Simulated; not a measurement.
## TiPd$_{2}$: strain energy, fitted

TiPd$_{2}$, Immm, a = 3.072 Å, b = 3.485 Å, c = 8.697 Å. The structure is a Materials Project entry; whether it is the stable form wasn't checked. The program: PBE, PAW, 420 eV, Γ-centred 12×10×4 mesh on 6 atoms, Gaussian smearing 0.10 eV; no spin polarisation. Series: biaxial strain in the a-b plane, c and atoms relaxed; x is the strain in per cent. y is the free energy over the unstrained cell, V0 = 15.521 Å³/atom.

| x (%) | y (meV/atom) |
| --- | --- |
| -4.5 | 42.69 |
| -3.0 | ? |
| -1.5 | 4.82 |
| 0.0 | 0.00 |
| 1.5 | 4.50 |
| 3.0 | 17.88 |

Question: Fit y = c2 x² + c3 x³ to the other rows, turn c2 into a modulus, and predict the missing energy.

Answer: Least squares on the rows shown. y = 2.0363 x² − 0.016083 x³. In eV per unit strain² c2 is 20.36; M is the biaxial modulus (E = M V0 ε²): 20.36 × 160.2 / (15.521) = 210 GPa. At x = -3.0 the fit asked for gives 18.76 meV/atom. The run gave 19.12 meV/atom, so the fit is 0.36 meV/atom too low, 0.84 % of the span of the series, against an rms of 0.09 meV/atom on the fitted rows. With a term in x⁴ added, a fit to the same known rows predicts 19.07 meV/atom, so most of the miss is curvature that the known rows already hold.

Wall-clock times with 6 atoms in the input, where recorded: PBE single point, 18 s; PBE cell relaxation (5 runs), 80 s to 1.8 min each. They ran on one thread (processor not recorded). Launch command: `dft run input.yaml --threads 1 --pin off --max-ram 1331MiB --backend cpu --events-out ev --progress --plain --runs-dir out`. Each time covers all that its run computed. The program was a development build.
